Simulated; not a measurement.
The cell is COD entry 1526652, as deposited and not checked against the literature; nothing was relaxed.

An input for BaSi: DFT, PBE, all-electron LAPW, scalar-relativistic.

```yaml
crystal:
  lattice:
    - [2.4755, -5.8935, 0.0]
    - [2.4755, 5.8935, 0.0]
    - [0.0, 0.0, 4.019]
  atoms:
    - { symbol: Ba, position: [0.142, 0.858, 0.25] }
    - { symbol: Ba, position: [0.858, 0.142, 0.75] }
    - { symbol: Si, position: [0.442, 0.558, 0.25] }
    - { symbol: Si, position: [0.558, 0.442, 0.75] }
kpoints:
  mp_grid: { grid: [7, 7, 8] }
  band_path:
    path:
      - [0.0, 0.0, 0.0]
      - [-0.5, 0.5, 0.0]
      - [-0.2941081959, 0.7058918041, 0.0]
      - [0.2941081959, 0.2941081959, 0.0]
      - [0.0, 0.0, 0.0]
      - [0.0, 0.0, 0.5]
      - [0.2941081959, 0.2941081959, 0.5]
      - [-0.2941081959, 0.7058918041, 0.5]
      - [-0.5, 0.5, 0.5]
    npoints: 8
scf:
  occupations: { method: fermi_dirac, width: 0.08 }
hamiltonian:
  xc: pbe
  pseudopotentials: { kind: all_electron, lapw: { basis_error: 0.001 } }
output:
  forces: true
  stress: true
  eigenvalues: true
  populations: true
  dos: { projected: true, de: 0.2, e_range: [-14, 8] }
```

Set-up and iterations as logged by the program (the results part is left out, to be predicted):

```
Ba: projections on atomic orbitals take those of the free atom 1s2 2s2 2p6 3s2 3p6 3d10 4s2 4p6 4d10 5s2 5p6 6s2, of charge +0.00 (hamiltonian.pseudopotentials.projection_atoms)
Si: projections on atomic orbitals take those of the free atom 1s2 2s2 2p6 3s2 3p2, of charge +0.00 (hamiltonian.pseudopotentials.projection_atoms)
LAPW: plane waves up to 7.205 Å⁻¹, error target 1.0e-3 eV per atom; small_component_spin mean_spin; Si in spheres of 1.215 Å, 12 of its electrons in bands, Dirac shells []; Ba in spheres of 1.451 Å, 28 of its electrons in bands, Dirac shells []
Engine: dft
Pseudopotentials: kind: all_electron
Pseudopotential: Ba, LAPW, valence charge 28, Koelling and Harmon's equation, gaussian nucleus
Pseudopotential: Si, LAPW, valence charge 12, Koelling and Harmon's equation, gaussian nucleus
Functional definition: PBE
  parameter kappa = 0.804
  parameter beta = 0.06672455060314922
  exchange = pbe_x(kappa = kappa, mu = beta*pi^2/3)
  correlation = pbe_c(beta = beta)
Crystal: 4 atoms, lattice volume = 117.269 Å³
Basis set: ecut = 197.78923172273343 eV, 749 PW (Γ), FFT grids on a1+a2, a2, a3, exchange–correlation at level 2
Bands: 48, of which v1, the nominal top of the filled ones, is band 40 counted from 1 (39 counted from 0)
Symmetry: 8 space group operations
Space group: Cmcm (ITA 63), of the structure as read, at distance tolerance 4.9e-5 Å
k-points: 80 of 392
Non-local potential: Ba, projectors of the file, none
Non-local potential: Si, projectors of the file, none
Initial density: superposition of atomic densities (chi_scale 0.1, normalization cell, long waves kept (reshape's long-wave potential 0.02 eV rms))
Initial wavefunctions: plane waves of lowest kinetic energy (no species holds an atomic orbital)
Functional: x = pbe(κ = 0.804, μ = 0.2195149727645171), c = pbe(β = 0.06672455060314922)
iter 1 solved again at ethr=2.95e-3 eV; its pass at ethr=1.00e-1 eV (dr2=2.36e0 eV) is discarded
SCF iter   1: F=—  HF=-458531.356303 eV  |F-HF|=—  |Δ(HF+E_count)|=         —  Δρ=2.23e-2  dr2=2.36e0  ethr=2.95e-3  ⟨swp⟩=2.0  Hψ=25623  notcnv=0
SCF iter   2: F=—  HF=-458531.114350 eV  |F-HF|=—  |Δ(HF+E_count)|=   2.42e-1  Δρ=1.64e-2  dr2=1.37e0  ethr=2.95e-3  ⟨swp⟩=2.0  Hψ=12480  notcnv=0
iter 3 solved again at ethr=1.47e-4 eV; its pass at ethr=1.71e-3 eV (dr2=1.17e-1 eV) is discarded
SCF iter   3: F=—  HF=-458530.850498 eV  |F-HF|=—  |Δ(HF+E_count)|=   2.64e-1  Δρ=4.56e-3  dr2=1.17e-1  ethr=1.47e-4  ⟨swp⟩=2.0  Hψ=20267  notcnv=0
SCF iter   4: F=—  HF=-458530.839620 eV  |F-HF|=—  |Δ(HF+E_count)|=         —  Δρ=2.05e-3  dr2=1.29e-2  ethr=1.46e-4  ⟨swp⟩=3.0  Hψ=12770  notcnv=0
the basis was enlarged: its passes take 692.9 KiB over the memory plan, 1 of 1 planned eigensolver slots
SCF iter   5: F=—  HF=-458530.835018 eV  |F-HF|=—  |Δ(HF+E_count)|=   4.60e-3  Δρ=1.03e-3  dr2=4.14e-3  ethr=1.62e-5  ⟨swp⟩=2.3  Hψ=11949  notcnv=0
SCF iter   6: F=—  HF=-458530.835171 eV  |F-HF|=—  |Δ(HF+E_count)|=   1.54e-4  Δρ=3.21e-4  dr2=4.43e-4  ethr=5.18e-6  ⟨swp⟩=3.0  Hψ=12263  notcnv=0
SCF iter   7: F=—  HF=-458530.835173 eV  |F-HF|=—  |Δ(HF+E_count)|=   1.92e-6  Δρ=1.18e-4  dr2=4.10e-5  ethr=5.54e-7  ⟨swp⟩=3.0  Hψ=12327  notcnv=0
SCF iter   8: F=—  HF=-458530.835164 eV  |F-HF|=—  |Δ(HF+E_count)|=   9.37e-6  Δρ=6.43e-5  dr2=1.06e-5  ethr=5.13e-8  ⟨swp⟩=3.0  Hψ=12165  notcnv=0
SCF iter   9: F=—  HF=-458530.835162 eV  |F-HF|=—  |Δ(HF+E_count)|=   1.59e-6  Δρ=2.44e-5  dr2=1.40e-6  ethr=1.33e-8  ⟨swp⟩=3.0  Hψ=12244  notcnv=0
SCF iter  10: F=-458530.835162 eV  HF=-458530.835162 eV  |F-HF|=3.38e-8  |Δ(HF+E_count)|=   6.54e-8  Δρ=7.68e-6  dr2=8.45e-8  ethr=1.75e-9  ⟨swp⟩=3.0  Hψ=12292  notcnv=0
```

What pressure will this run report?

2.99 GPa (positive in compression).

How large will the largest force be?

0.147 eV/Å.

Is there a band gap?

None at this level of theory (metallic, semimetallic, or a small gap that the functional closes).

Run time: the run behind this (4 atoms in its input) took 94 s on one thread (processor not recorded). The program was a development build.
